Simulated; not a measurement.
**Telling polymorphs of BaCrO4 apart by Cr-53**

All values are calculated (DFT, PBE, plane waves and PAW, scalar-relativistic, 420 eV cutoff), not measured. Q(Cr-53) = -150.0 mb, I = 3/2. The cells come from the Materials Project (computed, not necessarily observed phases), with the atoms as given. Calculated pressures reach 3 GPa in size and forces 0.3 eV/Å in them. Spin–orbit coupling is left out, which moves gradients at and beside heavy atoms (Ba) by some per cent and at some sites by far more.

(1) Rank the structures by their largest Cr-53 |C_Q|, smallest first.
A.
BaCrO4
Space group P2_12_12_1 (No. 19); a = 6.5006, b = 7.1094, c = 7.9255 Å.

```
site  Wyckoff  site symmetry       x       y       z
  Ba       4a              1  0.7773  0.4093  0.8595
  Cr       4a              1  0.7495  0.9120  0.8953
  O9       4a              1  0.7157  0.7647  0.0519
 O13       4a              1  0.7992  0.7894  0.7253
 O17       4a              1  0.4449  0.4454  0.0703
 O21       4a              1  0.5414  0.0433  0.8667
```
B.
BaCrO4
Space group Pnma (No. 62); a = 9.1531, b = 5.5365, c = 7.3643 Å.

| site | Wyckoff | site symmetry | x | y | z |
| --- | --- | --- | --- | --- | --- |
| Ba | 4c | .m. | 0.6839 | 0.2500 | 0.3451 |
| Cr | 4c | .m. | 0.0573 | 0.2500 | 0.6943 |
| O9 | 8d | 1 | 0.9183 | 0.5083 | 0.1774 |
| O17 | 4c | .m. | 0.3895 | 0.2500 | 0.8832 |
| O21 | 4c | .m. | 0.6804 | 0.2500 | 0.9676 |

Answers

(1) A (2.97 MHz), B (5.44 MHz).

Time and hardware: of two timed runs behind this (inputs of 24 atoms), the shorter took 30 s of wall time and the longer 1.9 min, on one thread of Arm Neoverse V1 or Intel Xeon 6975P-C (Granite Rapids). Launch command: `dft run input.yaml --threads 1 --pin off --max-ram 2560MiB --backend cpu --events-out ev --progress --plain --runs-dir out`. The hosts were shared, and the program was a development build.
